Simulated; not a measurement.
## Cd on a Ga site in GaN, calculated

All numbers are calculated (PBEsol, collinear spin where a state has unpaired electrons to hold, no spin-orbit coupling; PAW set soft_2, 420 eV, k-mesh 2×2×2 shifted by half a step), not measured.

The relaxed host crystal (Kohn–Sham gap 1.88 eV over the whole zone):

```
Ga N
1.0
     3.18280    0.00000    0.00000
    -1.59140    2.75639    0.00000
     0.00000    0.00000    5.18520
Ga N
2 2
Direct
  0.66667 0.33333 0.49917
  0.33333 0.66667 0.99917
  0.66667 0.33333 0.87583
  0.33333 0.66667 0.37583
```

Supercell of 36 atoms, rows of the matrix [[2,1,-1],[-1,-2,-1],[-1,1,-1]] times the cell vectors; Cd on a Ga site at (0.667, 0.333, 0.499) in fractions of the cell above. Atoms are relaxed at the host's cell; charged cells sit in a uniform background.

How does the lattice relax around the defect, and where do the electrons go?

Distances from the Cd atom (Å), by shell of the perfect crystal:

```
shell  perfect crystal             charge 0            charge -1
  4 N             1.95  2.15 (2.14 to 2.16)                 2.16
12 Ga             3.18  3.20 (3.19 to 3.24)  3.20 (3.19 to 3.23)
  1 N             3.23                 3.26                 3.27
```

| charge | moment of the cell (μB) | moment on Cd (μB) | gap of the cell on the mesh (eV) | carriers |
| --- | --- | --- | --- | --- |
| 0 | 1.00 | 0.04 | 0.00 | in a band of the host or near its edge |
| -1 | 0.00 | 0.00 | 2.86 | none in the bands |

On this mesh the host's own supercell has a gap of 3.24 eV.

What do these numbers say about the valence and the carriers?

At charge 0 a carrier lies in a band of the host or at its edge (levels aligned by the semicore states), so it isn't shown to be bound to the defect (semilocal functionals spread carriers too far and can miss a bound one), and no level is taken from that state.

No formation energy is given, since the neutral cell holds a carrier in a band.

Relaxed cell at charge -1:

```
GaN Cd_Ga charge -1
1.0
     4.7742    2.7564   -5.1852
     0.0000   -5.5128   -5.1852
    -4.7742    2.7564   -5.1852
Cd Ga N
1 17 18
Direct
  0.0539 0.3872 0.0539
  0.0550 0.0564 0.3903
  0.3903 0.3883 0.7231
  0.7231 0.3883 0.3903
  0.3903 0.0564 0.0550
  0.0550 0.7236 0.7231
  0.3896 0.7230 0.3896
  0.7242 0.0575 0.7242
  0.7231 0.7236 0.0550
  0.7746 0.1079 0.1095
  0.7791 0.7786 0.4453
  0.1095 0.1079 0.7746
  0.4453 0.1124 0.4453
  0.1112 0.7820 0.1112
  0.7746 0.4428 0.7746
  0.1112 0.4445 0.4487
  0.4453 0.7786 0.7791
  0.4487 0.4445 0.1112
  0.9150 0.2484 0.9150
  0.9296 0.9323 0.2648
  0.2648 0.2629 0.5990
  0.5990 0.2629 0.2648
  0.2648 0.9323 0.9296
  0.9296 0.5981 0.5990
  0.2641 0.5974 0.2641
  0.5973 0.9307 0.5973
  0.5990 0.5981 0.9296
  0.9801 0.3134 0.3467
  0.9860 0.9824 0.6491
  0.3467 0.3134 0.9801
  0.6491 0.3193 0.6491
  0.3195 0.9863 0.3195
  0.9801 0.6801 0.9801
  0.3195 0.6528 0.6530
  0.6491 0.9824 0.9860
  0.6530 0.6528 0.3195
```

Caveats: semilocal functionals make gaps too small, which shifts levels too; small supercell, so energies and levels can be off by tenths of an eV; the atoms kept the symmetry of the start, so a distorted state could lie lower.

Cd brings one valence electron fewer than the Ga it replaces, so the substitution is that of an acceptor: the neutral cell has a hole, and the added electron at charge -1 fills it, leaving Cd(II) with a full 4d shell. The moment of 1.00 μB in the neutral cell, with only 0.04 μB on Cd, suggests that the hole resides mainly in N 2p states rather than on the metal.

The Cd–N distances grow from 1.95 Å to about 2.15 Å because Cd(II) is larger than Ga(III). The Ga shell moves far less, so the misfit is taken up largely by the nearest bonds. That these distances barely change with charge fits a hole spread over many N atoms.

Experiment, however, knows Cd in GaN as a deep acceptor, so the band-like hole is probably a product of the semilocal functional and no sign of shallow acceptor behaviour. Whether Cd could yield p-type material also depends on compensation by native donors, which these cells don't address.

Timing: 6 of the runs behind this took 1.7 to 66 s of wall time each (median 11 s), on 8 threads of Arm Neoverse V1. For example: PBEsol cell relaxation (4 atoms), 3.4 s; PBEsol single point (36 atoms), 5.3 s; PBEsol phonon run, 17 s; PBEsol relaxation (2 runs, 36 atoms), 21 to 66 s each. Launch command: `dft run input.yaml --threads 8 --pin off --max-ram 16384MiB --backend cpu --events-out ev --progress --plain --runs-dir out`. This isn't a like-for-like benchmark. The machines were shared, so the times are rough. The program was a development build.
